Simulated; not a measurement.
**Solid PI3: from lattice energy to sublimation**

All numbers below come from an electronic-structure code, DFT PBE+D3(BJ), scalar-relativistic, plane waves, PAW.

Plane waves to 420 eV, a k mesh through Γ of 6×6×4 on the computed 8-atom cell and Gaussian smearing (0.02 eV); no spin polarisation.

Space group P6_3 (No. 173). a = 6.996 Å, b = 6.996 Å, c = 7.153 Å, α = 90.00°, β = 90.00°, γ = 120.00°
```tsv
atom	site	symmetry	x	y	z
P	2b	3..	0.6667	0.3333	0.6477
I	6c	1	0.3354	0.3159	0.4994
```

The relaxed cell holds 2 PI3 at 151.6 Å³ each. Per molecule the crystal lies 0.9331 eV below the molecule frozen in its crystal shape, and that shape lies 0.0058 eV above the relaxed free molecule.

Task: Put the lattice energy together, estimate the enthalpy of sublimation and the cohesive energy density, and say what binds the crystal.

Result: E_latt = −0.9331 + 0.0058 = -0.9273 eV = -89.5 kJ/mol: the molecule pays 0.6 % of its binding as strain. For rigid molecules with classical lattice modes the gas has 3 RT of translation and rotation plus RT of pV, the crystal 6 RT in its lattice modes, so ΔH_sub ≈ −E_latt − 2RT = 89.5 − 5.0 = 84.5 kJ/mol at 298 K (a solid that melts lower is measured colder, with a smaller RT term). The cohesive energy density is −E_latt per molar volume, 89.5 kJ/mol / 91.3 cm³/mol = 980 MPa, and its root, 31 MPa^½, is the solid's counterpart of a solubility parameter (the liquid's is smaller). The D3 term adds -0.945 eV between molecules, 101 % of the binding at this geometry: the functional alone binds little or not at all here. The share depends on the functional that the correction is paired with. The Kohn–Sham gap is 2.64 eV in the free molecule, 2.59 eV in the molecule frozen in its crystal shape and 1.88 eV on the crystal's mesh. From the frozen molecule to the crystal it shows a narrowing, by band width and the neighbours' field; the polarisation that lowers true ionisation gaps in solids isn't in these levels.

Quantum lattice modes, thermal expansion and changes of the internal vibrations are left out, each worth up to a few kJ/mol.

Spin-orbit coupling is left out.

Cost: 3 runs of about 2 core-minutes in all, on Arm Neoverse V2 (shared hosts).